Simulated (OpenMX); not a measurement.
Runs of OpenMX 3.8.5 on SiC (Moissanite 3C). Symmetry: F-43m, No. 216, cubic system. The conventional cell has a = 4.358 Å, b = 4.358 Å, c = 4.358 Å, α = 90.00°, β = 90.00°, γ = 90.00°. Si (site symmetry -43m) has 4 C at 1.89 Å as nearest neighbours. C (site symmetry -43m) is surrounded by 4 Si at 1.89 Å. 

| task | level | potentials or basis | grid points, held for all volumes | max SCF cycles | gap on the mesh (eV) | pressure (GPa) | V0 of scaled cells (Å³/atom) | B0 (GPa) |
| --- | --- | --- | --- | --- | --- | --- | --- | --- |
| equation of state | PBE | OpenMX 2013 PBE set, Si7.0-s2p2d1, C6.0-s2p2d1, fixed grid of 27 × 27 × 27 points | 27 × 27 × 27 | - | - | - | (b) | 212 |
| band structure | PBE | OpenMX 2013 PBE set, Si7.0-s2p2d1, C6.0-s2p2d1, grid cutoff 300 Ry | - | 100 | 1.47 | 4.7 | - | - |
| single point | PBE | OpenMX 2013 PBE set, Si7.0-s2p2d1, C6.0-s2p2d1, grid cutoff 260 Ry | - | 100 | 1.46 | 4.7 | - | - |
| equation of state | LDA | OpenMX 2013 LDA set, Si7.0-s2p2d1, C6.0-s2p2d1, fixed grid of 27 × 27 × 27 points | 27 × 27 × 27 | - | - | - | (c) | (a) |
| band structure | PBE | OpenMX 2013 PBE set, Si7.0-s3p3d2, C6.0-s3p2d2, grid cutoff 300 Ry | - | 100 | 1.44 | 4.1 | - | - |

Alike in all rows: no spin polarisation; cell as given; k mesh 11 × 11 × 11; smearing fermi-dirac 0.05 eV.

Task: Fill in the values left out.

Result: (a) 229; (b) 10.57; (c) 10.24.

Caveats: the basis of atomic orbitals isn't converged, which shifts pressures, moduli and gaps; volumes in these bases differ from converged ones by about 1 %, for some elements by several (some runs); the mesh misses the band edges, which the band path finds closer together (some runs); an odd mesh through Γ misses points on the zone boundary, where band edges often lie (some runs).

Not every run made on this cell is shown here.

Wall times with 2 atoms in the input, where recorded: PBE single point, 53 s; PBE band structure (2 runs), 59 s to 3.3 min each. They ran on one thread of Arm Neoverse V2 or Intel Xeon 6975P-C (Granite Rapids). Launch command: `openmx SiC.dat -nt 1 > SiC.std`. The times give a sense of scale, and aren't a controlled comparison. The hosts were shared with other jobs.
